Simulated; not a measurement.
PbO (Litharge):

```
CELL_PARAMETERS angstrom
3.99000 0.00000 0.00000
0.00000 3.99000 0.00000
0.00000 0.00000 5.01000
ATOMIC_POSITIONS crystal
Pb 0.50000 0.00000 0.76000
Pb 0.00000 0.50000 0.24000
O 0.50000 0.50000 0.00000
O 0.00000 0.00000 0.00000
```

Base run:

| Item | Value |
| --- | --- |
| Program | unnamed code |
| Functional | RPBE |
| Potentials or basis | built-in PAW |
| Cutoff | 420 eV |
| Density cutoff | 1680 eV |
| k mesh | 7 × 7 × 6 |
| Occupations | fermi-dirac, width 0.05 eV |
| Spin | no spin polarisation |

Its results: band gap on the k mesh 1.46 eV, indirect (least direct gap 2.45 eV); pressure 5.6 GPa; largest force 0.155 eV/Å.

The run is repeated on the same cell with these changes: functional from RPBE to r2SCAN; cutoff from 420 eV to 500 eV; density cutoff from 1680 eV to 2000 eV. What comes out?

Band gap on the k mesh 1.71 eV, indirect (least direct gap 2.80 eV); pressure -0.3 GPa; largest force 0.395 eV/Å.

r2SCAN gives the wider gap, since meta-GGAs in the generalised Kohn-Sham scheme recover part of the derivative discontinuity.

Caveats: the k mesh misses the band edges, so the gap on the mesh is wider than the one along the path; spin-orbit coupling is left out, which as a rule narrows the gap of such compounds by several tenths of an eV; the PAW data sets come from PBE, with cores solved anew for the run's functional, which leaves a small shift of forces and pressure; the potentials were made for another functional, which shifts forces and pressure (some runs).

Not every run made on this cell is shown here.

Wall-clock times with 4 atoms in the input: RPBE band structure, 11 s on 2 threads of Arm Neoverse N1; r2SCAN band structure, 21 s on 2 threads of Intel Xeon at 2.5 GHz (Skylake/Cascade Lake). Launch command of the longer: `dft run input.yaml --threads 2 --pin off --max-ram 5632MiB --backend cpu --events-out ev --progress --plain --runs-dir out`. Each time covers all that its run computed. The hosts were shared, so the times are rough. The program was a development build.
